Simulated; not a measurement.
Input for the program (plane-wave DFT, PAW):

```yaml
crystal:
  lattice:
    - [4.6095342205, 0.0, 0.0]
    - [0.0, 4.6095342205, 0.0]
    - [0.0, 0.0, 3.1877307738]
  atoms:
    - { symbol: Co, position: [0.0, 0.0, 0.0], spin: 2.82 }
    - { symbol: Co, position: [0.5, 0.5, 0.5], spin: 2.82 }
    - { symbol: F, position: [0.3033309157, 0.3033309157, 0.0], spin: 0.13 }
    - { symbol: F, position: [0.1966690843, 0.8033309157, 0.5], spin: 0.13 }
    - { symbol: F, position: [0.6966690843, 0.6966690843, 0.0], spin: 0.13 }
    - { symbol: F, position: [0.8033309157, 0.1966690843, 0.5], spin: 0.13 }
basis:
  ecutwfc: 420
kpoints:
  mp_grid: { grid: [8, 8, 12] }
hamiltonian:
  xc: pbe
scf:
  occupations: { method: gaussian, width: 0.02 }
output:
  forces: true
  stress: true
  eigenvalues: true
  populations: true
magnetization:
  spin_polarized: true
relax:
  adjacent_minimum: "off"
  f_tol: 0.01
  max_steps: 30
  cell: { stress_tol: 0.1, fix: [volume] }
```

Launched with
```bash
dft run input.yaml --threads 1 --pin off --max-ram 2560MiB --backend cpu --events-out ev --progress --plain --runs-dir out
```

All numbers below come from an electronic-structure code, DFT PBE, scalar-relativistic, plane waves, PAW.

From the run's log, abridged (iterations and final results):

```
SCF iter   1: F=—  HF=-13493.608184 eV  |F-HF|=—  |Δ(HF+E_count)|=         —  Δρ=2.49e-1 (↑1.50e-1 ↓2.49e-1) dr2=8.18e1  dr2_m=1.82e0  M=5.395 μB ∫|m|=5.395 μB  β_m=0.30  ethr=3.10e-3  ⟨swp⟩=6.1  Hψ=32581  notcnv=0  defer=1
Mixer restart at iter 1: flushing history
spin=Collinear: Kerker preconditioning applied to the charge; magnetization (m = ρ↑ − ρ↓) channel mixes plain (no charge-response kernel on spin).
SCF iter   2: F=—  HF=-13484.538826 eV  |F-HF|=—  |Δ(HF+E_count)|=    9.07e0  Δρ=8.55e-2 (↑5.98e-2 ↓8.55e-2) dr2=1.49e1  dr2_m=2.82e-1  M=5.683 μB ∫|m|=5.683 μB  β_m=0.38  ethr=3.10e-3  ⟨swp⟩=3.5  Hψ=21131  notcnv=0  defer=778
SCF iter   3: F=—  HF=-13482.761953 eV  |F-HF|=—  |Δ(HF+E_count)|=    1.78e0  Δρ=3.56e-2 (↑3.06e-2 ↓3.56e-2) dr2=2.03e0  dr2_m=1.45e-1  M=5.826 μB ∫|m|=5.836 μB  β_m=0.60  ethr=3.10e-3  ⟨swp⟩=3.6  Hψ=18115  notcnv=0  defer=765
SCF iter   4: F=—  HF=-13484.134877 eV  |F-HF|=—  |Δ(HF+E_count)|=    1.37e0  Δρ=3.82e-2 (↑1.23e-2 ↓3.82e-2) dr2=6.08e-1  dr2_m=1.71e-1  M=5.966 μB ∫|m|=5.995 μB  β_m=0.80  ethr=3.10e-3  ⟨swp⟩=3.0  Hψ=16851  notcnv=0  defer=766
SCF iter   5: F=—  HF=-13484.769012 eV  |F-HF|=—  |Δ(HF+E_count)|=   6.34e-1  Δρ=1.91e-2 (↑5.43e-3 ↓1.91e-2) dr2=2.04e-1  dr2_m=4.77e-2  M=6.000 μB ∫|m|=6.028 μB  β_m=0.90  ethr=9.80e-4  ⟨swp⟩=2.1  Hψ=18149  notcnv=0  defer=768
SCF iter   6: F=—  HF=-13484.851812 eV  |F-HF|=—  |Δ(HF+E_count)|=         —  Δρ=4.27e-3 (↑2.66e-3 ↓4.27e-3) dr2=1.22e-2  dr2_m=1.15e-3  M=6.000 μB ∫|m|=6.027 μB  β_m=0.90  ethr=3.29e-4  ⟨swp⟩=2.8  Hψ=15379  notcnv=0  defer=768
Mixer restart at iter 6: flushing history
SCF iter   7: F=—  HF=-13484.858942 eV  |F-HF|=—  |Δ(HF+E_count)|=   7.13e-3  Δρ=1.42e-3 (↑8.61e-4 ↓1.42e-3) dr2=2.21e-3  dr2_m=2.31e-4  M=6.000 μB ∫|m|=6.027 μB  β_m=0.95  ethr=1.96e-5  ⟨swp⟩=2.4  Hψ=16117  notcnv=0  defer=763
SCF iter   8: F=—  HF=-13484.859698 eV  |F-HF|=—  |Δ(HF+E_count)|=   7.55e-4  Δρ=9.03e-4 (↑8.30e-4 ↓9.03e-4) dr2=1.36e-3  dr2_m=1.67e-5  M=6.000 μB ∫|m|=6.026 μB  β_m=0.87  ethr=3.56e-6  ⟨swp⟩=2.0  Hψ=15569  notcnv=0  defer=763
SCF iter   9: F=—  HF=-13484.859695 eV  |F-HF|=—  |Δ(HF+E_count)|=   2.11e-6  Δρ=5.14e-4 (↑5.02e-4 ↓5.14e-4) dr2=3.75e-4  dr2_m=3.29e-6  M=6.000 μB ∫|m|=6.026 μB  β_m=0.93  ethr=2.20e-6  ⟨swp⟩=2.0  Hψ=16102  notcnv=0  defer=763
SCF iter  10: F=—  HF=-13484.859759 eV  |F-HF|=—  |Δ(HF+E_count)|=   6.40e-5  Δρ=2.13e-4 (↑2.13e-4 ↓2.10e-4) dr2=1.15e-4  dr2_m=6.99e-7  M=6.000 μB ∫|m|=6.026 μB  β_m=0.90  ethr=6.06e-7  ⟨swp⟩=2.0  Hψ=15388  notcnv=0  defer=763
SCF iter  11: F=—  HF=-13484.859770 eV  |F-HF|=—  |Δ(HF+E_count)|=   1.06e-5  Δρ=6.86e-5 (↑6.02e-5 ↓6.86e-5) dr2=1.22e-5  dr2_m=6.66e-8  M=6.000 μB ∫|m|=6.026 μB  β_m=0.95  ethr=1.85e-7  ⟨swp⟩=2.0  Hψ=12449  notcnv=0  defer=763
SCF iter  12: F=—  HF=-13484.859913 eV  |F-HF|=—  |Δ(HF+E_count)|=   1.43e-4  Δρ=2.45e-5 (↑2.03e-5 ↓2.45e-5) dr2=1.27e-6  dr2_m=4.13e-8  M=6.000 μB ∫|m|=6.026 μB  β_m=0.97  ethr=1.97e-8  ⟨swp⟩=2.1  Hψ=11348  notcnv=0  defer=763
SCF iter  13: F=—  HF=-13484.859913 eV  |F-HF|=—  |Δ(HF+E_count)|=   3.99e-7  Δρ=5.70e-6 (↑4.63e-6 ↓5.70e-6) dr2=3.62e-8  dr2_m=1.05e-9  M=6.000 μB ∫|m|=6.026 μB  β_m=0.99  ethr=2.05e-9  ⟨swp⟩=2.0  Hψ=12587  notcnv=0  defer=763
SCF iter  14: F=-13484.859913 eV  HF=-13484.859913 eV  |F-HF|=3.53e-9  |Δ(HF+E_count)|=   4.18e-8  Δρ=2.71e-6 (↑1.11e-6 ↓2.71e-6) dr2=4.69e-9  dr2_m=7.63e-10  M=6.000 μB ∫|m|=6.026 μB  ethr=5.84e-11  ⟨swp⟩=8.4  Hψ=36139  notcnv=0
SCF 1 converged in 14 iterations: F = -13484.859913 eV  dr2 = 4.69e-9
relax step   1: F+E_penalty+E_count = -13484.85991322 eV  Δ(F+E_penalty+E_count) = +0.000e0 eV  max|allowed force component| = 1.024e-2 eV/Å  Δτ_max = 0.0000 Å  P = +7.233 GPa  Ω = 67.732 Å³  fix = [volume]  reactions: volume +7.233 GPa (14 SCF iters, dr2 threshold 1.00e-7 eV, accepted)
Initial density: handed on by an earlier stage of this run
Starting moments: Σ|m| = 6.16 μB on 6 of 6 sites; this step starts from the density that it was given
Initial wavefunctions: those handed on with the density
SCF iter   1: F=—  HF=-13484.860413 eV  |F-HF|=—  |Δ(HF+E_count)|=         —  Δρ=4.76e-4 (↑1.80e-4 ↓4.76e-4) dr2=7.49e-5  dr2_m=2.24e-5  M=6.000 μB ∫|m|=6.026 μB  β_m=0.65  ethr=7.25e-8  ⟨swp⟩=3.2  Hψ=41438  notcnv=0
spin=Collinear: Resta preconditioning applied to the charge; magnetization (m = ρ↑ − ρ↓) channel mixes plain (no charge-response kernel on spin).
SCF iter   2: F=—  HF=-13484.860434 eV  |F-HF|=—  |Δ(HF+E_count)|=   2.15e-5  Δρ=1.82e-4 (↑8.50e-5 ↓1.82e-4) dr2=1.37e-5  dr2_m=3.13e-6  M=6.000 μB ∫|m|=6.026 μB  β_m=0.65  ethr=7.25e-8  ⟨swp⟩=2.1  Hψ=12797  notcnv=0
SCF iter   3: F=—  HF=-13484.860439 eV  |F-HF|=—  |Δ(HF+E_count)|=   5.09e-6  Δρ=3.44e-5 (↑3.44e-5 ↓2.75e-5) dr2=6.20e-7  dr2_m=1.66e-7  M=6.000 μB ∫|m|=6.026 μB  β_m=0.59  ethr=2.20e-8  ⟨swp⟩=2.0  Hψ=14126  notcnv=0
SCF iter   4: F=-13484.860439 eV  HF=-13484.860439 eV  |F-HF|=2.46e-7  |Δ(HF+E_count)|=   1.66e-7  Δρ=3.26e-5 (↑8.75e-6 ↓3.26e-5) dr2=4.92e-7  dr2_m=1.47e-7  M=6.000 μB ∫|m|=6.026 μB  ethr=9.68e-10  ⟨swp⟩=2.0  Hψ=31066  notcnv=0
SCF 2 converged in 4 iterations: F = -13484.860439 eV  dr2 = 4.92e-7
relax step   2: F+E_penalty+E_count = -13484.86043907 eV  Δ(F+E_penalty+E_count) = -5.258e-4 eV  max|allowed force component| = 1.419e-2 eV/Å  Δτ_max = 0.0016 Å  P = +7.185 GPa  Ω = 67.732 Å³  fix = [volume]  reactions: volume +7.185 GPa (4 SCF iters, dr2 threshold 6.00e-7 eV, accepted)
Basis set: ecut = 420 eV, 1339 PW (Γ), exchange–correlation on 64×64×48 points (8 copies of the dense FFT grid, shifted against one another)
SCF iter   1: F=—  HF=-13484.860710 eV  |F-HF|=—  |Δ(HF+E_count)|=         —  Δρ=4.83e-4 (↑1.85e-4 ↓4.83e-4) dr2=7.62e-5  dr2_m=2.68e-5  M=6.000 μB ∫|m|=6.026 μB  β_m=0.65  ethr=7.53e-8  ⟨swp⟩=3.1  Hψ=43050  notcnv=0
spin=Collinear: Resta preconditioning applied to the charge; magnetization (m = ρ↑ − ρ↓) channel mixes plain (no charge-response kernel on spin).
SCF iter   2: F=—  HF=-13484.860755 eV  |F-HF|=—  |Δ(HF+E_count)|=   4.56e-5  Δρ=1.78e-4 (↑8.38e-5 ↓1.78e-4) dr2=1.37e-5  dr2_m=3.70e-6  M=6.000 μB ∫|m|=6.026 μB  β_m=0.65  ethr=7.53e-8  ⟨swp⟩=2.7  Hψ=13931  notcnv=0
SCF iter   3: F=—  HF=-13484.860766 eV  |F-HF|=—  |Δ(HF+E_count)|=   1.08e-5  Δρ=3.86e-5 (↑3.25e-5 ↓3.86e-5) dr2=7.81e-7  dr2_m=2.50e-7  M=6.000 μB ∫|m|=6.026 μB  β_m=0.64  ethr=2.21e-8  ⟨swp⟩=2.0  Hψ=14910  notcnv=0
SCF iter   4: F=—  HF=-13484.860766 eV  |F-HF|=—  |Δ(HF+E_count)|=   5.53e-8  Δρ=2.86e-5 (↑9.59e-6 ↓2.86e-5) dr2=3.68e-7  dr2_m=9.91e-8  M=6.000 μB ∫|m|=6.026 μB  β_m=0.82  ethr=1.26e-9  ⟨swp⟩=2.0  Hψ=15102  notcnv=0
SCF iter   5: F=—  HF=-13484.860766 eV  |F-HF|=—  |Δ(HF+E_count)|=   2.42e-7  Δρ=1.07e-5 (↑5.71e-6 ↓1.07e-5) dr2=6.95e-8  dr2_m=1.10e-8  M=6.000 μB ∫|m|=6.026 μB  β_m=0.77  ethr=5.94e-10  ⟨swp⟩=2.6  Hψ=14934  notcnv=0
SCF iter   6: F=-13484.860766 eV  HF=-13484.860766 eV  |F-HF|=2.51e-10  |Δ(HF+E_count)|=   2.34e-8  Δρ=2.57e-6 (↑1.46e-6 ↓2.57e-6) dr2=3.42e-9  dr2_m=9.08e-10  M=6.000 μB ∫|m|=6.026 μB  ethr=1.12e-10  ⟨swp⟩=2.0  Hψ=24735  notcnv=0
SCF 3 converged in 6 iterations: F = -13484.860766 eV  dr2 = 3.42e-9
relax step   3: F+E_penalty+E_count = -13484.86076646 eV  Δ(F+E_penalty+E_count) = -3.274e-4 eV  max|allowed force component| = 4.746e-4 eV/Å  Δτ_max = 0.0006 Å  P = +7.114 GPa  Ω = 67.732 Å³  fix = [volume]  reactions: volume +7.114 GPa (6 SCF iters, dr2 threshold 2.90e-7 eV, accepted)
Initial wavefunctions: pseudopotential atomic-orbital guess (no wavefunctions were taken with the density)
SCF iter   1: F=—  HF=-13484.860234 eV  |F-HF|=—  |Δ(HF+E_count)|=         —  Δρ=1.19e-4 (↑8.28e-5 ↓1.19e-4) dr2=5.39e-7  dr2_m=2.51e-6  M=6.000 μB ∫|m|=6.026 μB  β_m=0.65  ethr=1.17e-7  ⟨swp⟩=3.0  Hψ=54987  notcnv=0
spin=Collinear: Resta preconditioning applied to the charge; magnetization (m = ρ↑ − ρ↓) channel mixes plain (no charge-response kernel on spin).
SCF iter   2: F=—  HF=-13484.860831 eV  |F-HF|=—  |Δ(HF+E_count)|=   5.97e-4  Δρ=4.26e-5 (↑2.98e-5 ↓4.26e-5) dr2=8.70e-8  dr2_m=3.07e-7  M=6.000 μB ∫|m|=6.026 μB  β_m=0.65  ethr=8.70e-10  ⟨swp⟩=2.0  Hψ=14466  notcnv=0
SCF iter   3: F=—  HF=-13484.860918 eV  |F-HF|=—  |Δ(HF+E_count)|=   8.64e-5  Δρ=2.23e-6 (↑2.23e-6 ↓1.83e-6) dr2=3.15e-9  dr2_m=1.66e-10  M=6.000 μB ∫|m|=6.026 μB  β_m=0.60  ethr=1.40e-10  ⟨swp⟩=2.0  Hψ=13339  notcnv=0
SCF iter   4: F=—  HF=-13484.860918 eV  |F-HF|=—  |Δ(HF+E_count)|=   3.77e-7  Δρ=5.96e-7 (↑5.96e-7 ↓5.92e-7) dr2=5.57e-10  dr2_m=2.73e-11  M=6.000 μB ∫|m|=6.026 μB  β_m=0.68  ethr=5.07e-12  ⟨swp⟩=2.0  Hψ=14700  notcnv=0
SCF iter   5: F=—  HF=-13484.860918 eV  |F-HF|=—  |Δ(HF+E_count)|=   1.70e-9  Δρ=3.59e-7 (↑3.28e-7 ↓3.59e-7) dr2=2.43e-10  dr2_m=6.00e-12  M=6.000 μB ∫|m|=6.026 μB  β_m=0.72  ethr=1.00e-12  ⟨swp⟩=2.0  Hψ=12400  notcnv=0
SCF iter   6: F=-13484.860918 eV  HF=-13484.860918 eV  |F-HF|=3.09e-11  |Δ(HF+E_count)|=  1.38e-10  Δρ=9.25e-8 (↑7.83e-8 ↓9.25e-8) dr2=1.71e-11  dr2_m=6.64e-13  M=6.000 μB ∫|m|=6.026 μB  ethr=1.00e-12  ⟨swp⟩=3.1  Hψ=22500  notcnv=0
SCF 4 converged in 6 iterations: F = -13484.860918 eV  dr2 = 1.71e-11
WARN: an SCF from ferrimagnetic starting moments (-2.82, 2.82, 0.13, 0.13, 0.13, 0.13 Bohr magnetons, atom by atom) was not made, by what the run has read of turns of its moments that order reads lower: the deck asks for what bars it, or types moments that do (magnetization.spin_polarized, in the input reference, names some of the keys), or the run goes by scf.lower_state_search: light, the default, which as a rule tries one only behind a close that has lost an order of both signs, or on which an open d or half-filled 4f shell of a PAW file has lost a moment that was set nearer to Hund's than to what is left; or, under a Hubbard U, one that names an f shell that the input leaves bare beside  ...
SCF converged after 6 iterations
Magnetization: 6.0000 μB (34.0000 up, 28.0000 down)
Absolute magnetization: 6.0244 μB (∫|ρ↑−ρ↓|, with the PAW one-centre terms)
Spin contamination: 0.0060 ħ² per cell (⟨S²⟩ above its minimum at these occupations)
Per-site moments (μB) at R_I (Å): [(2.53612516, 0.81399494), (2.53612516, 0.81399494), (0.12927889, 0.81399494), (0.12927889, 0.81399494), (0.12927889, 0.81399494), (0.12927889, 0.81399494)]
Free energy (F): -13484.860918 eV
Harris-Foulkes:  -13484.860918 eV  (|F-HF|=3.09e-11)
Internal energy: -13484.860918 eV  (E = F + TS)
E sigma→0 (E₀):  -13484.860918 eV
Fermi energy:    8.171366 eV
--- Per-component energies (eV) ---
  E_band       = -939.753705
  E_kinetic    = 1707.638470
  E_local      = -9808.427360  (includes V_loc(G=0)·N_el)
  E_nonlocal   = 1232.711679
  E_hartree    = 3993.934486
  E_xc         = -626.570782
  E_vxc        = -805.162133  (∫ρ·V_xc dr)
  E_paw        = -3843.058693  (= ΣΔE_a)
  E_vpaw       = -1254.392599  (= ΣTr[D̂ρ^β])
  E_aug_tail   = 0.009033  (compensation charges beyond the density's cutoff)
  E_ewald      = -6141.097751
  E_smearing   =  0.000000  (= −TS)
--- Forces (eV/Å), atoms counted from 1 ---
  atom   1  Co     0.00000000     0.00000000     0.00000000
  atom   2  Co     0.00000000     0.00000000     0.00000000
  atom   3  F      0.00040652     0.00040652     0.00000000
  atom   4  F     -0.00040652     0.00040652     0.00000000
  atom   5  F     -0.00040652    -0.00040652     0.00000000
  atom   6  F      0.00040652    -0.00040652     0.00000000
--- Stress (GPa, compression-positive) ---
        7.091103       0.000000       0.000000
        0.000000       7.091103       0.000000
        0.000000       0.000000       7.163795
  P = ⅓ Tr σ = 7.1153 GPa (71.153 kbar)
--- Band table (eV; the first three rows and the last of 210) ---
  k-point 0 ↑: bands = ["-88.7380", "-88.7379", "-52.3822", "-52.3822", "-52.1583", "-52.1583", "-51.5372", "-51.5359", "-16.7397", "-15.9639", "-15.9315", "-15.9315", "-0.5138", "0.3912", "1.0421", "1.4149", "1.4149", "1.8859", "1.9833", "1.9833", "3.1392", "3.6037", "3.6037", "3.9161", "4.7314", "5.3611", "5.7347", "5.7686", "5.8500", "5.8500", "6.1136", "7.1617", "7.1617", "7.6992", "10.2701", "15.7906", "15.7906", "17.0359", "19.2147", "20.6615", "21.0710"]
  k-point 1 ↑: bands = ["-88.7380", "-88.7378", "-52.3822", "-52.3822", "-52.1582", "-52.1582", "-51.5379", "-51.5366", "-16.7177", "-15.9669", "-15.9313", "-15.9313", "-0.4663", "0.4085", "1.0895", "1.3751", "1.3751", "1.7934", "2.0573", "2.0573", "2.9722", "3.5378", "3.5378", "3.8779", "4.7345", "5.3823", "5.7160", "5.8212", "5.8797", "5.8797", "6.1610", "7.0996", "7.0996", "7.6437", "10.4764", "15.9744", "15.9744", "17.0644", "19.2429", "20.6730", "20.8662"]
  k-point 2 ↑: bands = ["-88.7378", "-88.7378", "-52.3821", "-52.3821", "-52.1580", "-52.1580", "-51.5397", "-51.5386", "-16.6547", "-15.9780", "-15.9306", "-15.9306", "-0.3305", "0.4545", "1.2288", "1.3161", "1.3161", "1.5600", "2.2072", "2.2072", "2.5605", "3.3610", "3.3610", "3.7540", "4.7556", "5.4358", "5.6609", "5.9375", "5.9562", "5.9562", "6.2800", "6.9448", "6.9448", "7.4780", "11.0516", "16.4810", "16.4810", "17.1108", "19.3301", "20.3455", "20.6249"]
  k-point 104 ↓: bands = ["-85.4585", "-85.4585", "-48.9300", "-48.9300", "-48.9097", "-48.9097", "-48.6337", "-48.6337", "-15.9099", "-15.9099", "-15.7218", "-15.7218", "0.3463", "0.3463", "1.0964", "1.0964", "2.1479", "2.1479", "2.5540", "2.5540", "3.5142", "3.5142", "3.6998", "3.6998", "7.8086", "7.8086", "7.8865", "7.8865", "8.4428", "8.4428", "9.7003", "9.7003", "9.9123", "9.9123", "16.7017", "16.7017", "17.5646", "17.5646", "18.5763", "18.5763", "18.9706"]
--- Relaxed structure (3 steps of the walk, 3 accepted, 1 SCFs on fresh bases) ---
  F+E_penalty+E_count = -13484.86091792 eV   max|allowed force component| = 4.065e-4 eV/Å   (the final SCF, on the basis selected at the relaxed cell)
  cell:  # Å, volume = 67.7323 Å³
    - [4.59794734, 0.0, 0.0]
    - [0.0, 4.59794734, 0.0]
    - [0.0, 0.0, 3.20381724]
  atoms:
    - { symbol: Co, position: [0.0, 0.0, 0.0] }
    - { symbol: Co, position: [0.5, 0.5, 0.5] }
    - { symbol: F, position: [0.30347209, 0.30347209, 0.0] }
    - { symbol: F, position: [0.19652790, 0.80347209, 0.5] }
    - { symbol: F, position: [0.69652790, 0.69652790, 0.0] }
    - { symbol: F, position: [0.80347209, 0.19652790, 0.5] }
--- Löwdin populations: 6 sites ---
  site symbol q [e]    m [muB]
     0     Co     15.6921     2.6803
     1     Co     15.6921     2.6803
     2      F      7.6055     0.1573
     3      F      7.6055     0.1573
     4      F      7.6055     0.1573
     5      F      7.6055     0.1573
  spilling = 0.003130 (of n_electrons = 62.000000)
```

The relaxation met its thresholds.

Time: 58 s on 1 thread of AMD EPYC 9R45 96-Core Processor (Zen 5), on a shared host, peak memory 0.7 GiB.

The state reached may not be the lowest one. The program reads another magnetic order as possibly lower. Moments started parallel, and an antiferromagnetic order may lie lower.